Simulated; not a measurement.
```yaml
crystal:
  lattice:
    - [5.4570689569, 0.0, 0.0]
    - [-2.7285344784, 4.7259603469, 0.0]
    - [0.0, 0.0, 3.0260200072]
  atoms:
    - { symbol: Lu, position: [0.0, 0.0, 0.0] }
    - { symbol: B, position: [0.3333333333, 0.6666666667, 0.0] }
    - { symbol: B, position: [0.6666666667, 0.3333333333, 0.0] }
    - { symbol: Ru, position: [0.5, 0.0, 0.5] }
    - { symbol: Ru, position: [0.5, 0.5, 0.5] }
    - { symbol: Ru, position: [0.0, 0.5, 0.5] }
basis:
  ecutwfc: 420
  ecutrho_ratio: 4
kpoints:
  mp_grid: { grid: [4, 4, 6] }
hamiltonian:
  xc: pbe
scf:
  occupations: { method: gaussian, width: 0.05 }
output:
  forces: true
  stress: true
  eigenvalues: true
relax:
  f_tol: 0.03
  max_steps: 60
  cell: { stress_tol: 0.3 }
```

**Question.** What does this input ask for?

**Answer.** It asks for a full relaxation of cell and atoms of LuRu3B2 with PBE (scalar-relativistic), a cutoff of 420 eV (density cutoff 4 times that), a Γ-centred 4×4×6 mesh and Gaussian smearing of 0.05 eV, without spin polarisation. Stop at forces under 0.03 eV/Å and stress under 0.3 GPa, or after 60 steps. Forces, stress and eigenvalues are wanted.

**Question.** How large is the problem?

**Answer.** 79 valence electrons, 1517 plane waves at Γ (in the final cell), 24 symmetry operations and 16 irreducible k-points; it took 26 SCF iterations in all.

Launched as:
```sh
dft run input.yaml --threads 4 --pin off --max-ram 8192MiB --backend cpu --events-out ev --progress --plain --runs-dir out
```

**Question.** About how long does the run take on 4 threads of Arm Neoverse V1, on a shared host, and how much memory does it need?

**Answer.** About 6.5 s, with a peak of 0.46 GiB.

The chain of runs began from a cell as deposited in COD, expanded in volume.
